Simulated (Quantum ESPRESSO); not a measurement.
Crystal: Mo2C.

```
Mo C
1.0
     3.05605    0.00000    0.00000
    -1.52802    2.64662    0.00000
     0.00000    0.00000    4.63896
Mo C
2 1
Cartesian
  1.5280 0.8822 3.4803
  0.0000 1.7644 1.1587
  0.0000 0.0000 2.3195
```

The cell comes from a database or a generator and needn't be the stable form of this composition.

Base run:

```yaml
Program: Quantum ESPRESSO 7.5
Functional: PBEsol
Potentials_or_basis: GBRV 1.5 PBEsol
Cutoff: 612 eV
Density_cutoff: 4898 eV
k_mesh: 10 × 10 × 6
Occupations: fermi-dirac, width 0.05 eV
Spin: no spin polarisation
Hubbard_terms: Mo d U = 4 eV
```

Its results: band gap on the k mesh none (metal or under the smearing width); pressure -6.0 GPa; largest force 0.090 eV/Å.

Question: The run is repeated on the same cell with these changes: hubbard terms from Mo d U = 4 eV to none. What comes out?

Answer: Band gap on the k mesh none (metal or under the smearing width); pressure -6.6 GPa; largest force 0.136 eV/Å.

Caveats: U without spin polarisation on a metal has little footing (some runs); the U is typed as a test and isn't derived for this compound (some runs).

Wall-clock times with 3 atoms in the input: PBEsol single point, 36 s; PBEsol+U single point, 59 s. They ran on 2 MPI ranks of Intel Xeon at 2.5 GHz (Skylake/Cascade Lake). Launch command: `OMP_NUM_THREADS=1 mpirun -n 2 pw.x -nk 2 -in pw.in > pw.out`. This isn't a like-for-like benchmark. The hosts were shared with other jobs.
